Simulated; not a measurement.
What does this script print? It uses the Python package of the program (0.2.0).

`basro2_dscf.py`
```python
import dft as az

lattice = az.Lattice.of(
    [3.841857, 0.0, 0.0],
    [0.0, 3.841857, 0.0],
    [0.0, 0.0, 5.427798],
)
sites = [
    ("Ba", [0.5, 0.5, 0.5]),
    ("Sr", [0.0, 0.0, 0.0]),
    ("O", [0.5, 0.5, 0.0]),
    ("O", [0.0, 0.0, 0.5]),
]
structure = az.Crystal(lattice=lattice)
for symbol, position in sites:
    structure = structure.atom(symbol, position)

ground = (
    structure.calculation()
    .functional("pbesol")
    .basis(16 * az.Ha)
    .kpoints(2, 2, 2)
    .occupations("fermi_dirac", width=0.01)
    .scf(extra_bands=6)
    .band_table()
)
excited = ground.excitation(hole_k=0, hole_band="v1", hole_track="overlap", particle_k=0, particle_band="c1", particle_track="overlap")
low, high = ground.run(threads=1).report, excited.run(threads=1).report
share = low["kweights"][0]
top = round(low["n_electrons"] / 2)
print("Kohn-Sham gap at the first k-point:", round(low["eigenvalues_ev"][0][top] - low["eigenvalues_ev"][0][top - 1], 3), "eV")
print("energy difference per cell:", round(high["lagrangian_ev"] - low["lagrangian_ev"], 4), "eV; weight of the point", round(share, 4))
print("per electron moved:", round((high["lagrangian_ev"] - low["lagrangian_ev"]) / share, 3), "eV")
```

```console
$ python basro2_dscf.py
DeckWarning: ΔSCF: scf.occupations.excite at one k-point of several moves 0.1250 of an electron a cell, so the energy, the forces and a relaxation hold that part of the excitation. That is right for a crystal's bands but wrong for a defect's levels. For those, type k: all at both ends
Kohn-Sham gap at the first k-point: 2.401 eV
energy difference per cell: 0.3207 eV; weight of the point 0.125
per electron moved: 2.566 eV
```
(Warnings from the package without file and line.)

Semilocal gaps usually lie well under measured ones. The computed bands are complete only to about 5.1 eV above the Fermi level. Energy and stress may still move on a finer k-point mesh. This cell is a computed structure, which may not be the phase found in nature. Levels are Kohn-Sham eigenvalues on this mesh, without spin-orbit coupling. One k-point of a small cell stands for a dense array of excitations, so this isn't the optical gap of the solid. It ran for 4.1 s on 1 thread of Arm Neoverse V2 (shared host), peak memory 0.38 GiB.
